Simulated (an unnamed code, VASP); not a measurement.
Hf2N: VASP beside the unnamed code

```
CELL_PARAMETERS angstrom
5.36940 0.06761 -0.01008
0.06761 5.34101 -0.02194
-0.00615 -0.01339 3.27972
ATOMIC_POSITIONS crystal
Hf 0.30514 0.31552 0.00229
Hf 0.71498 0.70473 0.99322
Hf 0.79143 0.20864 0.48451
Hf 0.20563 0.80248 0.50196
N 0.00258 0.00491 0.98263
N 0.50186 0.50260 0.52120
```

Change from the starting cell: kmesh displaced: [1, 1, 1] Gamma-centred.

Alike in both runs: task single point; functional PBEsol; k mesh 1 × 1 × 1; occupations gaussian, width 0.1 eV; no spin polarisation.

|  | VASP | unnamed code |
| --- | --- | --- |
| version | VASP 6.6.1 | unnamed code |
| potentials or method | VASP PAW PBE potentials, release 64 (Hf_pv, N) | scalar-relativistic, plane waves, PAW |
| plane-wave cutoff (eV) | 520 | 420 |
| valence electrons in the cell | 50 | 114 |

The unnamed code gave:

```
gap on the k mesh at the Fermi level (eV)       : 0.05
least direct gap on the mesh (eV)               : 0.05
pressure (GPa)                                  : 3.4
largest component of the traceless stress (GPa) : 9.97
rms of the force components (eV/Å)              : 0.934
```

Q: What did VASP give for the same quantities?

A: gap on the k mesh at the Fermi level (eV): 0.05; least direct gap on the mesh (eV): 0.05; pressure (GPa): 3.1; largest component of the traceless stress (GPa): 10.05; rms of the force components (eV/Å): 0.935.

Atom by atom the forces differ by 0.043 eV/Å (rms over components). The two sets of potentials don't hold the same shells in valence.

Caveats: the k mesh is coarse (spacing up to 1.92 Å⁻¹), so the values aren't converged; the PAW data sets were made with another functional, which shifts forces and pressure a little (VASP); spin-orbit coupling is left out, which moves the levels of the heavy elements; an odd mesh through Γ misses points on the zone boundary, where band edges often lie.

Cost of the runs:

|  | VASP | unnamed code |
| --- | --- | --- |
| wall time | not given | 1.6 s |
| run on | 1 core | 1 thread |
| processor | AMD EPYC 7R43 (Zen 3) | Arm Neoverse V1 |
| launch command | `mpirun -np 1 vasp_gam > vasp.out` | `dft run input.yaml --threads 1 --pin off --max-ram 2560MiB --backend cpu --events-out ev --progress --plain --runs-dir out` |

Each time is that of a single run on a host shared with other jobs, which can slow it. A time includes anything else that the run computed. The unnamed code was a development build.
